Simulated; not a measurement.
This run on BeS needs a look.

The input run.py:

```python
import json

import ase.io
import numpy as np

import dft as az

atoms = ase.io.read("POSCAR", format="vasp")

calculation = (
    az.Crystal.from_ase(atoms)
    .calculation()
    .kpoints(5, 5, 5)
    .functional("cam_b3lyp")
    .pseudopotentials(kind="paw", partial_waves="polarizable")
    .scf(max_iterations=75)
    .mixing(algorithm="anderson", beta=0.005, ndim=1)
    .occupations(method="gaussian", width=0.025)
    .forces()
    .stress()
    .band_table(publish=True)
)
outcome = calculation.run(threads=2, events_out="events.jsonl")

report = outcome.report
for line in open("events.jsonl"):
    event = json.loads(line)
    if event["event"] == "scf_iter":
        d = event["data"]
        print(f"SCF {d['iter']:3d}  HF = {d['harris_foulkes_ev']:.6f} eV  dr2 = {d['dr2_ev']:.2e} eV")
    elif event["event"] in ("relax_step", "md_step"):
        d = event["data"]
        print(f"{event['event']} {d['step']:3d}  E = {d['lagrangian_ev']:.6f} eV")
np.set_printoptions(precision=5, suppress=True, linewidth=110)
print("converged:", report["converged"], "after", report["n_iterations"], "iterations")
print(f"free energy {report['free_energy_ev']:.6f} eV, Fermi level {report['fermi_energy_ev']:.4f} eV")
for key in ("band_edges_ev", "magnetization_mub", "site_moments_mub", "site_moments_nc_mub", "forces_ev_ang",
                "stress_gpa"):
    if report.get(key) is not None:
        print(key, np.array(report[key]), sep="\n")
```

File POSCAR:

```
BeS
1.0
    0.0000000000      2.4250000000      2.4250000000
    2.4250000000      0.0000000000      2.4250000000
    2.4250000000      2.4250000000      0.0000000000
S Be
1 1
Direct
    0.7479800000      0.7559320000      0.7501440000
   -0.0059760000      0.0017730000     -0.0006640000
```

Potentials or basis: built-in PAW polarizable.

Command:

```console
$ python run.py
```

Output:

```text
DeckWarning: basis.ecutwfc = 420 eV, auto-derived from the records' recommended cutoffs: set by S (normal level)
DeckWarning: output.stress: scf.convergence.dr2_threshold = 1e-7 eV (the SCF's general default) is looser than the 2e-10 eV advised for a printed stress (1e-10 eV for each atom of the cell: 2). What an SCF threshold leaves in a stress goes as its square root, and in the free energy as the threshold itself, and one threshold admits the most on a small cell: of the crystals measured, under no hybrid functional and no lock of the mo [...]
DeckWarning: output.stress: scf.exx.energy_threshold = 1e-6 eV is looser than the 2e-8 eV advised for a stress under a hybrid functional (1e-8 eV for each atom of the cell: 2). Every SCF of the exchange loop can meet its threshold on dr2 while the loop round them stops early: no threshold on dr2 bounds what that leaves in the stress. Set scf.exx.energy_threshold to 2e-8 eV or tighter. The threshold is the loop's pass mark: a loop [...]
PlacementWarning: RAYON_NUM_THREADS=2 ignored (pool sized by the plan → 2); use plan(threads=…)
Traceback (most recent call last):
  File "run.py", line 23, in <module>
  [frames inside libraries left out]
dft.NonConvergedError: did not converge after 75 iterations: dr2 = 7.49e-3 (threshold 1.00e-7), under the density mixer `anderson`; this SCF is the semilocal warm-up of a hybrid solve, ahead of its exchange loop; raise `scf.max_iter`, which need not help a stalled SCF, or adjust the mixing (`scf.mixing`) or, under a smearing, its width (`scf.occupations.width`, in either direction: another width is another result); this run sums exchange and correlation on more points than the dense box has (`basis.xc_grid`), where a deck that converges on the dense box may not converge: try another level (where the key is left out runs that use forces, runs that use the stress, dielectric runs by a finite field, finite-displacement phonons, runs of phonons.displacement_patterns under a GGA or a meta-GGA, phonons by method: dfpt, dielectric runs by the response, runs on support functions, runs on PAW files under a meta-GGA or a hybrid on one, runs at kind: all_electron or under a hybrid on a GGA, runs under a text's formulas of a gradient, and runs on PAW files that evaluate rPW86 or Becke's exchange or LYP's correlation can take a finer level, which can go by the root key accuracy; a number is taken as typed), or, where it is served, `1`, the dense box, on which forces and the stress change with where the atoms sit on the grid; a lower level also moves a field's Born charges, by the response (dielectric, § Limitations, in the input reference) or by a finite field; under a meta-GGA, try another mixer (`scf.mixing.algorithm: broyden`); mind that the stability of the state on which such a run converges can go unchecked at the default of `scf.lower_state_search`; see `basis.xc_grid`, Limitations
```

Problem. Diagnose the run.

Solution. No converged result was reached. The input holds a flaw that was put in on purpose: mixing far too weak (scf.mixing = algorithm anderson, beta 0.005, ndim 1).

Timing: the run behind this (2 atoms in its input) lasted 3.9 s of wall time on 2 threads of Arm Neoverse V2. The host was shared, so the time is rough. The program was a development build.
